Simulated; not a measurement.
## Fe$_{2}$Pt (P-3m1), symmetry broken, then relaxed

Theory: DFT PBEsol, scalar-relativistic, plane waves, PAW. Settings: plane waves to 420 eV, k-mesh 12×12×6 (Γ-centred), Gaussian smearing 0.15 eV. Spin–orbit coupling is left out, which matters for the heavy elements here. Collinear spins, started from moments 3.0, 3.0, 0.3 μB in atom order; the magnetic state may not be the lowest. Energies are free energies at this smearing, counted from the undisturbed cell; pressure is positive in compression.

The undisturbed cell (relaxed at this level; it needn't be the usual structure):

```
CELL_PARAMETERS angstrom
2.71454 0.00000 0.00000
-1.35727 2.35086 0.00000
0.00000 0.00000 6.11669
ATOMIC_POSITIONS crystal
Fe 0.33333 0.66667 0.65059
Fe 0.66667 0.33333 0.34941
Pt 0.00000 0.00000 0.00000
```

The atoms are displaced (Å, in the unstrained cell):

```tsv
atom	ux	uy	uz
Fe1	0.158	0.336	0.148
Fe2	0.158	0.336	0.148
Pt3	-0.317	-0.672	-0.296
```

Cell and atoms are then relaxed.

Q: Does the relaxation return to the undisturbed structure?

A: No. It ends 40.6 meV/atom below it. The disturbance itself cost 1077.9 meV/atom. The final space group reads C2/m (tolerance 0.05 Å) and the volume changes by -0.86 %.

Final structure:

```xyz
3
Lattice="2.7291 0.0172 0.2981 -1.3497 2.2203 -0.4130 0.6718 -0.6868 6.5179" Properties=species:S:1:pos:R:3 pbc="T T T"
Fe    0.4680    1.2144    4.0652
Fe    2.0430    1.0822    2.2994
Pt    0.9197    1.4916   -0.0765
```

The relaxation, step by step (energy from the first step; small jumps at an unchanged geometry come where the plane waves are selected anew for the new cell):

| step | ΔE (meV/atom) | largest force component (eV/Å) | pressure (GPa) |
| --- | --- | --- | --- |
| 1 | 0.0 | 12.104 | 35.06 |
| 2 | -862.0 | 1.609 | 0.34 |
| 3 | -964.9 | 0.806 | 4.58 |
| 4 | -1026.8 | 0.251 | 0.89 |
| 5 | -1020.2 | 0.367 | 0.57 |
| 6 | -1054.3 | 0.346 | 0.27 |
| 7 | -1081.9 | 0.314 | 1.10 |
| 8 | -1098.3 | 0.354 | 0.71 |
| 9 | -1100.8 | 0.235 | -1.24 |
| 10 | -1103.3 | 0.031 | 0.35 |
| 11 | -1103.2 | 0.014 | -0.58 |
| 12 | -1103.3 | 0.003 | 0.03 |
| 13 | -1115.4 | 0.022 | 1.64 |
| 14 | -1118.2 | 0.019 | 0.30 |
| 15 | -1118.3 | 0.027 | 0.07 |
| 16 | -1118.4 | 0.001 | -0.01 |
| 17 | -1118.4 | 0.001 | 0.00 |

Wall time of the runs with 3 atoms in the input, where recorded: PBEsol single point (2 runs), 24 to 47 s each on 1 to 2 threads; PBEsol cell relaxation, 11 min on 2 threads. They ran on Arm Neoverse V2 or Intel Xeon 6975P-C (Granite Rapids). Launch command of the longest: `dft run input.yaml --threads 2 --pin off --max-ram 5120MiB --backend cpu --events-out ev --progress --plain --runs-dir out`. This isn't a like-for-like benchmark. The hosts were shared, so the times are rough. The program was a development build.
